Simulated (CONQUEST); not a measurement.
ZnSe (Stilleite):

```xyz
4
Lattice="4.0076 0.0000 0.0000 0.0000 4.0076 0.0000 0.0000 0.0000 5.6676" Properties=species:S:1:pos:R:3 pbc="T T T"
Se    0.0000    2.0038    1.4169
Se    2.0038    0.0000    4.2507
Zn    0.0000    0.0000    0.0000
Zn    2.0038    2.0038    2.8338
```

Program: CONQUEST 1.3. Alike in all runs: task single point; level PBE; no spin polarisation; cell as given; smearing fermi-dirac 0.05 eV.

Order these runs on this cell by their band gap on the k mesh, lowest first.
A. potentials or basis PseudoDojo NC PBE, SZ, grid cutoff 120 Ha; k mesh 7 × 7 × 5
B. potentials or basis PseudoDojo NC PBE, SZP, grid cutoff 120 Ha; k mesh 8 × 8 × 6
C. potentials or basis PseudoDojo NC PBE, DZ, grid cutoff 120 Ha; k mesh 7 × 7 × 5
D. potentials or basis PseudoDojo NC PBE, DZP, grid cutoff 120 Ha; k mesh 7 × 7 × 5

A (0.78 eV), C (1.16 eV), D (1.49 eV), B (1.67 eV).

Caveats: the basis of atomic orbitals isn't converged, which shifts pressures, moduli and gaps; the run breaks the cell's symmetry a little; the atomic basis is small (some runs); an odd mesh through Γ misses points on the zone boundary, where band edges often lie (some runs).

A k mesh can miss the band edges, odd and even meshes differently.

Run times: 4 timed runs behind this (PBE single point) took 11 to 66 s of wall time each, on one thread of Intel Xeon 6975P-C (Granite Rapids) or Intel Xeon Platinum 8259CL (Skylake/Cascade Lake). Launch command: `Conquest`. The hosts were shared with other jobs, which can slow a run.
